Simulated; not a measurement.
Two structures of Li3As were relaxed with r2SCAN in a PAW code, without spin polarisation or spin-orbit coupling; one or both may be hypothetical.

- P6_3/mmc: the symmetry is P6_3/mmc (No. 194, hexagonal); a = 4.352 Å, c = 7.773 Å in the conventional setting, 15.94 Å³ an atom. Li has 3 As at 2.51 Å; Li has 1 Li at 2.57 Å and 4 As at 2.60–2.82 Å; As has 11 Li at 2.51–2.82 Å.
- BiF3 type (Fm-3m): space group Fm-3m (No. 225), cubic; a = 6.108 Å in the conventional setting, 14.24 Å³ an atom. Li has 4 Li at 2.64 Å and 4 As at 2.64 Å; Li has 8 Li at 2.64 Å and 6 As at 3.05 Å; As has 14 Li at 2.64–3.05 Å.

The second lies 32 meV an atom above the first.

**Question.** Which of the two does pressure favour?

**Answer.** The denser one, BiF3 type (Fm-3m): its volume is smaller by 15.94 − 14.24 = 1.70 Å³ an atom (10.7 %), so its enthalpy H = E + PV rises more slowly.

**Question.** Estimate the pressure at which their enthalpies meet, taking both as rigid.

**Answer.** P ≈ ΔE/ΔV = 32 meV/1.70 Å³ = 18.8 meV/Å³, and 1 meV/Å³ is 0.16022 GPa: P ≈ 3.0 GPa. It is an estimate: the open phase usually compresses more, which shrinks ΔV and raises the pressure, and barriers, vibrations and other phases are left out.

**Question.** What does the energy difference amount to in temperature?

**Answer.** ΔE/k_B = 32/0.08617 = 371 K, or 1.2 times k_B T at 300 K (a scale, not a transition temperature); as a molar quantity, 3.1 kJ per mole of atoms.

Run times: 10 timed runs behind this (inputs of 4 to 8 atoms) took 1.5 s to 2.1 min of wall time each (median 13 s), on 2 threads of AMD EPYC 7R13 (Zen 3) or Arm Neoverse V1. For example: r2SCAN single point (2 runs), 3 to 16 s each; r2SCAN relaxation (2 runs), 4 to 21 s each. This isn't a like-for-like benchmark. The hosts were shared, and the program was a development build.
